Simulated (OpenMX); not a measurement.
# CdSe (Fm-3m) in OpenMX: further runs

One crystal, CdSe, is run at these levels: LDA, PBE+D2, LDA-PW92; tasks: band structure, density of states, Wannier functions.

Program: OpenMX 3.8.5. These are calculated values, not measurements. Logs are shortened: lines on timing, memory, paths and dates and some standing lists are left out, and cuts for length are marked.

### 1 The crystal as given

Symmetry: Fm-3m, No. 225, cubic system. The conventional cell has a = 5.748 Å, b = 5.748 Å, c = 5.748 Å, α = 90.00°, β = 90.00°, γ = 90.00°. Cd (site symmetry m-3m) is surrounded by 6 Se at 2.87 Å. Around Se (site symmetry m-3m) lie 6 Cd at 2.87 Å.

Measurements of this composition are mostly on another form, of space group No. 186.

### 2 Band structure, LDA (cell strained at random at fixed volume)

Contents of CdSe.dat:

```
System.CurrrentDirectory             ./
System.Name                          CdSe
DATA.PATH                            ./DFT_DATA13
level.of.stdout                      1
level.of.fileout                     0
Species.Number                       2
<Definition.of.Atomic.Species
  Cd  Cd9.0-s3p2d2           Cd_CA13
  Se  Se8.0-s3p2d2           Se_CA13
Definition.of.Atomic.Species>

Atoms.Number                         2
Atoms.SpeciesAndCoordinates.Unit     FRAC
<Atoms.SpeciesAndCoordinates
    1  Cd    0.0000000000    0.0000000000    0.0000000000   6.000  6.000
    2  Se    0.5000000000    0.5000000000    0.5000000000   3.000  3.000
Atoms.SpeciesAndCoordinates>

Atoms.UnitVectors.Unit               Ang
<Atoms.UnitVectors
     0.0164130000    2.8796260000    2.8767840000
     2.9501080000    0.0263760000    2.8668220000
     2.9242280000    2.8437830000    0.0522560000
Atoms.UnitVectors>

scf.XcType                           LDA
scf.SpinPolarization                 off
scf.ElectronicTemperature            580.226
scf.energycutoff                     500.0
scf.maxIter                          100
scf.EigenvalueSolver                 band
scf.Kgrid                            9 9 9
scf.Mixing.Type                      rmm-diisk
scf.Init.Mixing.Weight               0.05
scf.Min.Mixing.Weight                0.001
scf.Max.Mixing.Weight                0.3
scf.Mixing.History                   25
scf.Mixing.StartPulay                8
scf.criterion                        1.0e-8
scf.stress.tensor                    on
MD.Type                              nomd
Band.dispersion                      on
Band.Nkpath                          7
<Band.kpath
   11   0.500000  0.500000  0.500000    0.000000  0.000000  0.000000  X G
   11   0.000000  0.000000  0.000000    0.000000 -0.500000  0.000000  G Y
   12   0.500000  0.000000  0.500000    0.000000  0.000000  0.000000  L G
   11   0.000000  0.000000  0.000000    0.000000  0.000000 -0.500000  G Z
   12   0.500000  0.500000  0.000000    0.000000  0.000000  0.000000  N G
   12   0.000000  0.000000  0.000000    0.000000 -0.500000 -0.500000  G M
   11   0.500000  0.000000  0.000000    0.000000  0.000000  0.000000  R G
Band.kpath>
```

Potentials or basis: OpenMX 2013 LDA set, Cd9.0-s3p2d2, Se8.0-s3p2d2, grid cutoff 500 Ry.

Launch:

```sh
> openmx CdSe.dat -nt 1 > CdSe.std
```

CdSe.out:

```text
Required cutoff energy (Ryd) for 3D-grids = 500.0000
      Used cutoff energy (Ryd) for 3D-grids = 504.6924, 509.9332, 522.1722
  Num. of grids of a-, b-, and c-axes = 45, 45, 45

  Num.Grid1.    45
  Num.Grid2.    45
  Num.Grid3.    45

  Cell_Volume =    320.381746774565 (Bohr^3)
  GridVol     =      0.003515849073 (Bohr^3)
  Cell vectors (bohr) of the grid cell (gtv)
    gtv_a =  0.000689246059,  0.120926757546,  0.120807410852
    gtv_b =  0.123886572371,  0.001107631393,  0.120389067512
    gtv_c =  0.122799769958,  0.119421569800,  0.002194433806
    |gtv_a| =  0.170933280164
    |gtv_b| =  0.172750216317
    |gtv_c| =  0.171307064580

***********************************************************

***********************************************************
                  SCF history at MD= 1
***********************************************************

   SCF=   1  NormRD=  1.000000000000  Uele= -7.560260926883
   SCF=   2  NormRD=  0.798016381294  Uele= -7.609498932220
   SCF=   3  NormRD=  0.561274571519  Uele= -7.717664737454
   SCF=   4  NormRD=  0.269302792860  Uele= -7.869254525956
   SCF=   5  NormRD=  0.155067739079  Uele= -7.939672672665
   SCF=   6  NormRD=  0.106671074808  Uele= -7.967060466577
   SCF=   7  NormRD=  0.075117400083  Uele= -7.979270168498
   SCF=   8  NormRD=  0.052615621104  Uele= -7.985592905380
   SCF=   9  NormRD=  0.004774681688  Uele= -7.994874416117
   SCF=  10  NormRD=  0.000400806048  Uele= -7.996411223905
   SCF=  11  NormRD=  0.000047067118  Uele= -7.996302533520
   SCF=  12  NormRD=  0.000014426209  Uele= -7.996327793464
   SCF=  13  NormRD=  0.000000467616  Uele= -7.996321961821
   SCF=  14  NormRD=  0.000000092971  Uele= -7.996321918719
   SCF=  15  NormRD=  0.000000007624  Uele= -7.996321893477
   SCF=  16  NormRD=  0.000000001113  Uele= -7.996321890783

***********************************************************
        Total energy (Hartree) at MD = 1
***********************************************************

  Uele.         -7.996321890783

  Ukin.         42.332960965105
  UH0.        -990.080301506693
  UH1.           0.010473545660
  Una.         -35.746721500704
  Unl.          -1.035347564811
  Uxc0.         -8.918816738627
  Uxc1.         -8.918816738627
  Ucore.       939.152625021845
  Uhub.          0.000000000000
  Ucs.           0.000000000000
  Uzs.           0.000000000000
  Uzo.           0.000000000000
  Uef.           0.000000000000
  UvdW           0.000000000000
  Utot.        -63.203944516853

  Note:
[... 19 lines left out ...]
  (see also PRB 72, 045121(2005) for the energy contributions)

  Chemical potential (Hartree)      -0.205299208864

***********************************************************
           Eigenvalues (Hartree) of SCF KS-eq.
***********************************************************

   Chemical Potential (Hatree) =  -0.20529920886390
   Number of States            =  18.00000000000002
   Eigenvalues
              Up-spin           Down-spin

   kloop=0
   k1=  -0.44444 k2=  -0.44445 k3=  -0.44444

    1   -0.65305508153610  -0.65305508153610
    2   -0.50356460500237  -0.50356460500237
    3   -0.50248856437544  -0.50248856437544
    4   -0.49937711338795  -0.49937711338795
    5   -0.48936599961681  -0.48936599961681
    6   -0.48895499266571  -0.48895499266571
[... 8 lines left out ...]
   15    0.23587269707951   0.23587269707951
   16    0.26501902496417   0.26501902496417
   [... 22 higher levels ...]

   kloop=1
   k1=  -0.44444 k2=  -0.44445 k3=  -0.33333

    1   -0.65454155315657  -0.65454155315657
    2   -0.50159614256822  -0.50159614256822
    3   -0.50094967652124  -0.50094967652124
    4   -0.49775138220771  -0.49775138220771
    5   -0.48971250344296  -0.48971250344296
    6   -0.48918841002942  -0.48918841002942
[... 8 lines left out ...]
   15    0.17854040803590   0.17854040803590
   16    0.27118275091606   0.27118275091606
   [... 22 higher levels ...]

   [... 362 further k-points ...]

   kloop=364
   k1=   0.00000 k2=  -0.00000 k3=   0.00000

    1   -0.68345584527099  -0.68345584527099
    2   -0.49612228168163  -0.49612228168163
    3   -0.49577249724032  -0.49577249724032
    4   -0.49479331389255  -0.49479331389255
    5   -0.49417751499969  -0.49417751499969
    6   -0.49369259895617  -0.49369259895617
[... 8 lines left out ...]
   15    0.15763999613181   0.15763999613181
   16    0.15983621221943   0.15983621221943
   [... 22 higher levels ...]

***********************************************************
                   Mulliken populations
***********************************************************

  Total spin moment (muB)   0.000000000

                    Up spin      Down spin     Sum           Diff
      1   Cd      5.789917671  5.789917671  11.579835342   0.000000000
      2   Se      3.210082329  3.210082329   6.420164658   0.000000000

 Sum of MulP: up   =     9.00000 down          =     9.00000
              total=    18.00000 ideal(neutral)=    18.00000

  Decomposed Mulliken populations

    1   Cd          Up spin      Down spin     Sum           Diff
            multiple
  s           0    0.382593477  0.382593477   0.765186955   0.000000000
   sum over m      0.382593477  0.382593477   0.765186955   0.000000000
  s           1    0.022809909  0.022809909   0.045619817   0.000000000
   sum over m      0.022809909  0.022809909   0.045619817   0.000000000
  s           2   -0.014617674 -0.014617674  -0.029235347   0.000000000
   sum over m     -0.014617674 -0.014617674  -0.029235347   0.000000000
   sum over m+mul  0.390785712  0.390785712   0.781571425   0.000000000
  px          0    0.104194297  0.104194297   0.208388594   0.000000000
  py          0    0.111092088  0.111092088   0.222184176   0.000000000
  pz          0    0.111330372  0.111330372   0.222660743   0.000000000
   sum over m      0.326616756  0.326616756   0.653233513   0.000000000
  px          1   -0.015544238 -0.015544238  -0.031088476   0.000000000
  py          1   -0.014646464 -0.014646464  -0.029292928   0.000000000
  pz          1   -0.014577955 -0.014577955  -0.029155910   0.000000000
   sum over m     -0.044768657 -0.044768657  -0.089537314   0.000000000
   sum over m+mul  0.281848099  0.281848099   0.563696199   0.000000000
  d3z^2-r^2   0    0.992957570  0.992957570   1.985915141   0.000000000
  dx^2-y^2    0    0.993644762  0.993644762   1.987289525   0.000000000
  dxy         0    0.996926439  0.996926439   1.993852878   0.000000000
  dxz         0    0.996913772  0.996913772   1.993827545   0.000000000
  dyz         0    0.996604931  0.996604931   1.993209862   0.000000000
   sum over m      4.977047475  4.977047475   9.954094950   0.000000000
  d3z^2-r^2   1    0.032203375  0.032203375   0.064406751   0.000000000
  dx^2-y^2    1    0.031503344  0.031503344   0.063006688   0.000000000
  dxy         1    0.026028307  0.026028307   0.052056613   0.000000000
  dxz         1    0.025972113  0.025972113   0.051944225   0.000000000
  dyz         1    0.024529245  0.024529245   0.049058491   0.000000000
   sum over m      0.140236384  0.140236384   0.280472768   0.000000000
   sum over m+mul  5.117283859  5.117283859  10.234567719   0.000000000

    2   Se          Up spin      Down spin     Sum           Diff
            multiple
  s           0    0.954859684  0.954859684   1.909719368   0.000000000
   sum over m      0.954859684  0.954859684   1.909719368   0.000000000
  s           1    0.010960729  0.010960729   0.021921459   0.000000000
   sum over m      0.010960729  0.010960729   0.021921459   0.000000000
  s           2    0.001393951  0.001393951   0.002787902   0.000000000
   sum over m      0.001393951  0.001393951   0.002787902   0.000000000
   sum over m+mul  0.967214364  0.967214364   1.934428728   0.000000000
  px          0    0.733471562  0.733471562   1.466943125   0.000000000
  py          0    0.719804276  0.719804276   1.439608552   0.000000000
  pz          0    0.719254551  0.719254551   1.438509102   0.000000000
   sum over m      2.172530389  2.172530389   4.345060779   0.000000000
  px          1    0.004281486  0.004281486   0.008562972   0.000000000
  py          1    0.004952090  0.004952090   0.009904179   0.000000000
  pz          1    0.004969850  0.004969850   0.009939699   0.000000000
   sum over m      0.014203425  0.014203425   0.028406850   0.000000000
   sum over m+mul  2.186733815  2.186733815   4.373467629   0.000000000
  d3z^2-r^2   0    0.014792023  0.014792023   0.029584046   0.000000000
  dx^2-y^2    0    0.013883012  0.013883012   0.027766025   0.000000000
  dxy         0    0.006247269  0.006247269   0.012494538   0.000000000
  dxz         0    0.006285312  0.006285312   0.012570625   0.000000000
  dyz         0    0.007094293  0.007094293   0.014188585   0.000000000
   sum over m      0.048301910  0.048301910   0.096603820   0.000000000
  d3z^2-r^2   1    0.001341020  0.001341020   0.002682040   0.000000000
  dx^2-y^2    1    0.000153863  0.000153863   0.000307726   0.000000000
  dxy         1    0.001878836  0.001878836   0.003757672   0.000000000
  dxz         1    0.001914102  0.001914102   0.003828204   0.000000000
  dyz         1    0.002544419  0.002544419   0.005088839   0.000000000
   sum over m      0.007832240  0.007832240   0.015664480   0.000000000
   sum over m+mul  0.056134150  0.056134150   0.112268300   0.000000000

***********************************************************
       xyz-coordinates (Ang) and forces (Hartree/Bohr)
***********************************************************

<coordinates.forces
  2
    1    Cd     0.00000   0.00000   0.00000   0.000000000010 -0.000000000000 -0.000000000000
    2    Se     2.94537   2.87489   2.89793  -0.000000000009  0.000000000000  0.000000000000
coordinates.forces>

***********************************************************
       Fractional coordinates of the final structure
***********************************************************

     1     Cd     0.00000000000000   0.00000000000000   0.00000000000000
     2     Se     0.50000000000000   0.50000000000000   0.50000000000000
```

Wall time 2.7 min (1 thread of Arm Neoverse V2, shared host); peak memory 1.5 GiB.

Results:

- Free energy: -1719.8720 eV
- Pressure: -5.7 GPa
- Band gap along the path: none (metal or under the smearing width)
- Mulliken charges: Cd +0.42; Se -0.42 e

Levels at the corners of the path, in eV from the Fermi level:
```
point  band 7  band 8  band 9  band 10  band 11  band 12
    X   -5.10   -0.12    0.03     2.97     5.01     5.33
    Γ   -0.83   -0.66   -0.52    -0.15     8.54     8.65
  Y|L   -5.02   -0.13   -0.05     2.88     4.98     5.07
    Γ   -0.83   -0.66   -0.52    -0.15     8.54     8.65
  Z|N   -4.95   -0.19   -0.08     2.78     4.82     4.99
    Γ   -0.83   -0.66   -0.52    -0.15     8.54     8.65
  M|R   -4.18   -2.20   -1.96    -0.64     2.11     5.50
    Γ   -0.83   -0.66   -0.52    -0.15     8.54     8.65
```

Caveat: Mulliken charges move with the basis; the basis of atomic orbitals isn't converged, which shifts pressures, moduli and gaps.

### 3 Density of states, PBE+D2, non-collinear spin, ferromagnetic start, spin-orbit coupling

Contents of CdSe.dat:

```
System.CurrrentDirectory             ./
System.Name                          CdSe
DATA.PATH                            ./DFT_DATA13
level.of.stdout                      1
level.of.fileout                     0
Species.Number                       2
<Definition.of.Atomic.Species
  Cd  Cd7.0-s3p2d2           Cd_PBE13
  Se  Se7.0-s3p2d2           Se_PBE13
Definition.of.Atomic.Species>

Atoms.Number                         2
Atoms.SpeciesAndCoordinates.Unit     AU
<Atoms.SpeciesAndCoordinates
    1  Cd    0.0000000000    0.0000000000    0.0000000000   6.250  5.750    90.00   45.00   90.00   45.00  1  off
    2  Se    5.4309935137    5.4309935137    5.4309935137   3.000  3.000     0.00    0.00    0.00    0.00  0  off
Atoms.SpeciesAndCoordinates>

Atoms.UnitVectors.Unit               AU
<Atoms.UnitVectors
     0.0000000000    5.4309935137    5.4309935137
     5.4309935137    0.0000000000    5.4309935137
     5.4309935137    5.4309935137    0.0000000000
Atoms.UnitVectors>

scf.XcType                           GGA-PBE
scf.SpinPolarization                 nc
scf.SpinOrbit.Coupling               on
scf.Constraint.NC.Spin               on
scf.Constraint.NC.Spin.v             0.5
scf.ElectronicTemperature            580.226
scf.energycutoff                     500.0
scf.maxIter                          100
scf.EigenvalueSolver                 band
scf.Kgrid                            5 5 5
scf.Mixing.Type                      rmm-diisk
scf.Init.Mixing.Weight               0.05
scf.Min.Mixing.Weight                0.001
scf.Max.Mixing.Weight                0.3
scf.Mixing.History                   25
scf.Mixing.StartPulay                8
scf.criterion                        1.0e-7
scf.dftD                             on
version.dftD                         2
DFTD.IntDirection                    1 1 1
MD.Type                              nomd
Dos.fileout                          on
Dos.Erange                           -10.0 10.0
Dos.Kgrid                            6 6 6
```

Contents of dos.in:

```
1
1
```

Contents of pdos.in:

```
1
2
1 2
```

Potentials or basis: OpenMX 2013 PBE set, Cd7.0-s3p2d2, Se7.0-s3p2d2, grid cutoff 500 Ry.

Launch:

```sh
> openmx CdSe.dat -nt 1 > CdSe.std
> DosMain CdSe.Dos.val CdSe.Dos.vec < dos.in
> DosMain CdSe.Dos.val CdSe.Dos.vec < pdos.in
```

Wall time 2.2 min (1 thread of Arm Neoverse V2, shared host); peak memory 1.1 GiB.

It converged, with:

* Free energy: -1723.3528 eV
* Band gap on the k mesh: none (metal or under the smearing width)
* Net moment: 0.00 μB per cell
* Mulliken charges: Cd +0.34; Se -0.34 e

Levels at points of the mesh, in eV from the Fermi level:
```tsv
k point	band 16	band 17	band 18	band 19	band 20	band 21
(0.00, 0.00, 0.00)	-0.54	-0.54	-0.54	0.07	0.07	8.58
```

States per cell in windows of 1 eV (zero at the Fermi level; states under -8 eV left out):
| from (eV) | total | Cd1_d | Se2_p | Cd1_p | Se2_d | Cd1_s | Se2_s |
| --- | --- | --- | --- | --- | --- | --- | --- |
| -8.0 | 6.23 | 6.04 | 0.10 | 0.01 | 0.02 | 0.01 | 0.04 |
| -7.0 | 0.00 | 0.00 | 0.00 | 0.00 | 0.00 | 0.00 | 0.00 |
| -6.0 | 0.00 | 0.00 | 0.00 | 0.00 | 0.00 | 0.00 | 0.00 |
| -5.0 | 1.21 | 0.07 | 0.65 | 0.06 | 0.01 | 0.42 | 0.02 |
| -4.0 | 0.73 | 0.04 | 0.40 | 0.04 | 0.00 | 0.22 | 0.03 |
| -3.0 | 1.13 | 0.05 | 0.78 | 0.17 | 0.01 | 0.10 | 0.01 |
| -2.0 | 1.81 | 0.11 | 1.41 | 0.23 | 0.02 | 0.04 | 0.01 |
| -1.0 | 1.14 | 0.09 | 0.95 | 0.08 | 0.01 | 0.01 | 0.00 |
| 0.0 | 0.07 | 0.00 | 0.01 | 0.01 | 0.01 | 0.04 | 0.00 |
| 1.0 | 0.36 | 0.01 | 0.08 | 0.05 | 0.05 | 0.17 | 0.01 |
| 2.0 | 1.14 | 0.03 | 0.28 | 0.18 | 0.19 | 0.40 | 0.05 |
| 3.0 | 0.43 | 0.01 | 0.07 | 0.12 | 0.10 | 0.11 | 0.03 |
| 4.0 | 0.31 | 0.01 | 0.07 | 0.09 | 0.08 | 0.04 | 0.02 |
| 5.0 | 1.60 | 0.14 | 0.20 | 0.57 | 0.57 | 0.05 | 0.08 |
| 6.0 | 1.32 | 0.13 | 0.16 | 0.45 | 0.51 | 0.04 | 0.01 |
| 7.0 | 1.97 | 0.17 | 0.43 | 0.63 | 0.64 | 0.08 | 0.02 |

Caveat: the k mesh is coarse (spacing up to 0.38 Å⁻¹), so the values aren't converged; Mulliken charges move with the basis; total energies with and without spin-orbit coupling shouldn't be compared in this program; the basis of atomic orbitals isn't converged, which shifts pressures, moduli and gaps; pairwise dispersion overbinds metals, which lowers pressure and volume.

(Part 1 of 3 ends here.)
